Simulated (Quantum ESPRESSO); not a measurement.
# EuZn2P2 under changes of volume

One of the cells (19.771 Å³/atom); the others are scaled copies at fixed shape and fractional positions:

```
Eu Zn P
1.0
     4.06419    0.00000    0.00000
    -2.03209    3.51969    0.00000
     0.00000    0.00000    6.91073
Eu Zn P
1 2 2
Direct
  0.00000 0.00000 0.00000
  0.33333 0.66667 0.63406
  0.66667 0.33333 0.36594
  0.33333 0.66667 0.27023
  0.66667 0.33333 0.72977
```

The cell is a database's computed one.

```yaml
Program: Quantum ESPRESSO 7.5
Functional: PBE
Potentials_or_basis: SSSP 1.3 efficiency PBE
Cutoff: 748 eV
Density_cutoff: 5987 eV
k_mesh: 8 × 8 × 4
Occupations: fermi-dirac, width 0.05 eV
Spin: collinear spin, ferromagnetic start
Starting_moments: "[7.0, 0.0, 0.0, 0.0, 0.0] μB"
```

| volume (Å³/atom) | energy over the lowest point (meV/atom) | pressure (GPa) | largest force (eV/Å) |
| --- | --- | --- | --- |
| 18.585 | 20.54 | 5.4 | 0.427 |
| 18.980 | 9.44 | 3.5 | 0.355 |
| 19.376 | 2.75 | 1.8 | 0.289 |
| 19.771 | 0.00 | 0.3 | 0.228 |
| 20.167 | ? | ? | ? |
| 20.562 | 4.72 | -2.3 | 0.120 |
| 20.957 | 11.47 | -3.3 | 0.073 |

Question: What does the run at 20.167 Å³/atom give?

Answer: Energy over the lowest point 0.79 meV/atom; pressure -1.0 GPa; largest force 0.172 eV/Å.

Worked out: A Birch-Murnaghan fit of order 3 (a polynomial in V^(-2/3)) to the other rows has its minimum at 19.88 Å³/atom with B0 = V·E''(V) = 70 GPa and B' = 4.6 at fixed shape and positions, which overstates the stiffness. It gives 0.79 meV/atom at 20.167 Å³/atom, against the run's 0.79, and -dE/dV = -1.0 GPa, against -1.0.

Energies are extrapolated to zero smearing.

Caveats: a cell with one magnetic atom can't hold antiferromagnetic order, which such compounds often take; without U or exact exchange the f levels are misplaced, which can close gaps and shift moments and volumes.

Run times: 7 timed runs behind this (PBE single point; inputs of 5 atoms) took 5.2 to 6.3 min of wall time each (median 5.9 min), on 2 MPI ranks of Arm Neoverse V1. Launch command: `OMP_NUM_THREADS=1 mpirun -n 2 pw.x -nk 2 -in pw.in > pw.out`. The hosts were shared with other jobs.
